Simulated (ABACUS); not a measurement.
ZrPbO3, 5 atoms in the cell. The structure is orthorhombic, space group Amm2 (No. 38). Conventional cell: a = 4.134 Å, b = 5.890 Å, c = 5.897 Å, α = 90.00°, β = 90.00°, γ = 90.00°. Pb (site symmetry mm2) is surrounded by 12 O at 2.83 to 3.07 Å. Zr (site symmetry mm2) is surrounded by 6 O at 2.06 to 2.11 Å. O (site symmetry mm2) is surrounded by 2 Zr at 2.07 Å. O (site symmetry m) is surrounded by 2 Zr at 2.06 to 2.11 Å. 

| Quantity | Value |
| --- | --- |
| Program | ABACUS 3.10.1 |
| Task | band structure |
| Functional | PBEsol |
| Potentials or basis | PseudoDojo NC SR 0.4 PBEsol stringent |
| Cutoff | 1252 eV |
| Density cutoff | 5007 eV |
| Basis | plane waves |
| Occupations | fermi-dirac, width 0.05 eV |
| Spin | no spin polarisation |
| Radial cutoff of the potentials (pseudo_rcut) | 7 bohr |
| Threshold of the eigensolver | 1e-07 Ry |
| Density | read from an earlier self-consistent run |
| Path | G-X-S-R-A-Z-G-Y-X1-A1-T-Y, Z-T |
| Points for each segment of the path | 6 |
| SCF threshold on the density | 1e-08 |
| Max SCF steps | 100 |
| Eigensolver | dav |
| Mixing | broyden |
| Mixing share | 0.7 |
| Symmetry key | -1 |
| Bands | 38 |

Potentials or basis: PseudoDojo NC SR 0.4 PBEsol stringent, plane waves.

Run with:

```console
$ OMP_NUM_THREADS=1 mpirun -np 4 abacus > log
```

Hardware: 4 MPI ranks on AMD EPYC 7R43 64-Core Processor (Zen 3), on a shared host.

Task: Estimate the wall time of this run.

Result: Wall time 30 s on 4 MPI ranks on AMD EPYC 7R43 64-Core Processor (Zen 3) (shared host), peak memory 0.84 GiB a rank. Counts: scf iterations 1, k points 74, bands 38, ranks 4.
